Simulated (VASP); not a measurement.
Input of a VASP 6.6.1 run:

The input INCAR:

```
  PREC = Accurate
  ENCUT = 600
  EDIFF = 1E-7
  ISMEAR = 0
  SIGMA = 0.03
  LREAL = F
  LASPH = T
  NELM = 80
  ALGO = Normal
  ISIF = 3
  LWAVE = F
  LCHARG = F
  GGA = CA
  IBRION = 2
  NSW = 90
  EDIFFG = -0.005
  PSTRESS = 27.0
```

The input KPOINTS:

```
regular mesh
0
Gamma
  7 7 7
```

Contents of POSCAR:

```
CSO                                     
1.0
    2.6963827547      1.5567573093      1.8267957330
   -2.6963827547      1.5567573093      1.8267957330
    0.0000000000     -3.1135146185      1.8267957330
  C               S               O             
     1     1     1
Direct
     0.7992778113822769    0.7992778113822769    0.7992778113822814
     0.5179770378696702    0.5179770378696702    0.5179770378696565
     0.0129451507480506    0.0129451507480506    0.0129451507480601
```

Potentials or basis: VASP PAW LDA potentials, release 64 (C, S, O).

Run with:

```sh
$ cat potpaw_LDA.64/C/POTCAR potpaw_LDA.64/S/POTCAR potpaw_LDA.64/O/POTCAR > POTCAR
$ mpirun -np 1 vasp_std > vasp.out
```

(1) Predict the space group after relaxing (to 0.05 Å).

(2) Predict the band gap on the k mesh.

(3) Predict the relaxed cell.

Answers

(1) R3m (No. 160).

(2) 3.88 eV, indirect (least direct gap 4.04 eV).

(3) a = 3.604 Å, b = 3.604 Å, c = 3.604 Å, α = 96.65°, β = 96.65°, γ = 96.65°.

Caveat: the cell is relaxed towards a set pressure, so the enthalpy falls and the energy may rise; the standard files for N, O and F lose accuracy on very short bonds; an odd mesh through Γ misses points on the zone boundary, where band edges often lie.

Timing: the LDA cell relaxation behind this (3 atoms in its input) took 63 s on one MPI rank of Intel Xeon 6975P-C (Granite Rapids). The host was shared, so the time is rough.
